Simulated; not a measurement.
## CdTe: energy along a strain

CdTe, F-43m, a = 6.617 Å. The program: PBE, PAW, 420 eV, Γ-centred 10×10×10 mesh on 2 atoms, Gaussian smearing 0.05 eV; no spin polarisation. Cell vectors (Å): 0.000 3.309 3.309; 3.309 0.000 3.309; 3.309 3.309 0.000. The cell is strained by x per cent times the pattern (0 0 0 1 0 0) in the order xx yy zz yz xz xy (engineering shears), with fractional coordinates held. y is the free energy over the start, V0 = 36.222 Å³/atom. Symmetry makes y even in x.

| x (%) | y (meV/atom) |
| --- | --- |
| -4.00 | 5.64 |
| -2.00 | 1.41 |
| 0.00 | 0.00 |
| 0.50 | 0.09 |
| 1.00 | 0.35 |
| 1.50 | ? |
| 2.50 | 2.20 |
| 3.00 | 3.17 |
| 3.50 | 4.32 |

**Question.** Fit y = c2 x² + c4 x⁴ to the other rows, get the stiffness along the pattern, and predict the missing energy.

**Answer.** Least squares on the rows shown. y = 0.3520 x² + 3.264×10⁻⁵ x⁴. The clamped-ion stiffness p·C·p = 2 × 3.520 eV × 160.2 / 36.222 Å³ = 31 GPa, which is C44 in these axes. At x = 1.50 the fit asked for gives 0.79 meV/atom. The run gave 0.79 meV/atom, the same to the digits shown.

The energy rises almost perfectly quadratically over the whole range, so CdTe responds harmonically to this shear. Even at the largest strain the quartic term barely reaches the last printed digit, so its coefficient says little about the real anharmonicity, and the successful prediction at 1.50 % mainly confirms the parabola.

The stiffness of 31 GPa reflects how the shear acts on the tetrahedral network. With fractional coordinates held, two of the four bonds around each atom lengthen and two shorten, so the strain is paid for partly in stiff bond stretching. In the real crystal the Cd and Te sublattices can shift against each other along x, which relieves much of that stretching and leaves mostly bond bending, which is soft in a compound as polar as this. The value is therefore an upper bound on the relaxed C44 at the same volume and functional, and it lies well above the measured constant, as expected without this internal relaxation. One shear alone doesn't settle mechanical stability, which also depends on C11 and C12.

Cost: 9 of the runs behind this (PBE single point; inputs of 2 atoms) needed 10 to 41 s of wall time each (median 30 s), on one thread of Intel Xeon Platinum 8175M (Skylake/Cascade Lake). Launch command: `dft run input.yaml --threads 1 --pin off --max-ram 2560MiB --backend cpu --events-out ev --progress --plain --runs-dir out`. The hosts were shared with other jobs. The program was a development build.
